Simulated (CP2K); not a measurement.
Runs of CP2K 2026.2 on In2Au. Symmetry: Fm-3m, No. 225, cubic system. The conventional cell has a = 6.502 Å, b = 6.502 Å, c = 6.502 Å, α = 90.00°, β = 90.00°, γ = 90.00°. Au (site symmetry m-3m) is surrounded by 8 In at 2.82 Å. In (site symmetry -43m) has 4 Au at 2.82 Å as nearest neighbours. 

| task | level | potentials or basis | cell | smearing | EPS_DEFAULT | k points reduced by the point group | NGRIDS | points a segment of the path (NPOINTS) | bands added on the path | gap on the mesh (eV) | pressure (GPa) | V0 of scaled cells (Å³/atom) | B0 (GPa) |
| --- | --- | --- | --- | --- | --- | --- | --- | --- | --- | --- | --- | --- | --- |
| band structure | LDA | GTH_POTENTIALS Au GTH-PADE-q11, In GTH-PADE-q13; TZVP-MOLOPT-PBE-GTH basis | as given | fermi-dirac 0.0259 eV | 1.0E-9 | yes | 4 | 6 | 4 | none | 0.5 | - | - |
| relaxation of cell and atoms | LDA | GTH_POTENTIALS Au GTH-PADE-q11, In GTH-PADE-q13; TZVP-MOLOPT-PBE-GTH basis | relaxed | fermi-dirac 0.05 eV | 1.0E-10 | - | 5 | - | - | none | 0.0 | - | - |
| band structure | LDA | GTH_POTENTIALS Au GTH-PADE-q11, In GTH-PADE-q13; TZVP-MOLOPT-PBE-GTH basis | as given | fermi-dirac 0.0259 eV | 1.0E-10 | yes | 5 | 8 | 6 | none | 0.5 | - | - |
| equation of state | LDA | GTH_POTENTIALS Au GTH-PADE-q11, In GTH-PADE-q13; TZVP-MOLOPT-PBE-GTH basis | as given | fermi-dirac 0.05 eV | 1.0E-10 | yes | 4 | - | - | - | - | 23.02 | (a) |
| band structure | r2SCAN | POTENTIAL_UZH Au GTH-SCAN-q11, In GTH-SCAN-q13; TZVP-MOLOPT-SCAN-GTH basis | as given | fermi-dirac 0.05 eV | 1.0E-10 | yes | 4 | 8 | 2 | none | 2.5 | - | - |
| equation of state | LDA | GTH_POTENTIALS Au GTH-PADE-q11, In GTH-PADE-q13; TZVP-MOLOPT-PBE-GTH basis | as given | fermi-dirac 0.1 eV | 1.0E-10 | yes | 4 | - | - | - | - | 22.99 | (b) |
| band structure | LDA | GTH_POTENTIALS Au GTH-PADE-q11, In GTH-PADE-q13; TZVP-MOLOPT-PBE-GTH basis | as given | fermi-dirac 0.05 eV | 1.0E-10 | yes | 5 | 8 | 6 | none | 0.4 | - | - |

Alike in all rows: no spin polarisation; k mesh 7 × 7 × 7.

Question: Estimate the missing entries.

Answer: (a) 69; (b) 72.

Caveats: with these potentials and basis sets, volumes of gold and of layered tellurides can stand 1.5 % and more from those of plane-wave programs; the basis of atomic orbitals isn't converged, which shifts pressures, moduli and gaps.

A k mesh can miss the band edges, and the runs leave out spin-orbit coupling on Au, In.

A gap of «none» marks a metal or a gap under the smearing width.

Not every run made on this cell is shown here.

Wall-clock times with 3 atoms in the input: LDA band structure (3 runs), 2.3 to 2.6 min each; r2SCAN band structure, 6.2 min; LDA cell relaxation, 6.7 min; LDA equation of state (2 runs), 15 to 16 min each. They ran on one thread of various Arm Neoverse and Intel Xeon processors. This isn't a like-for-like benchmark. The hosts were shared, so the times are rough.
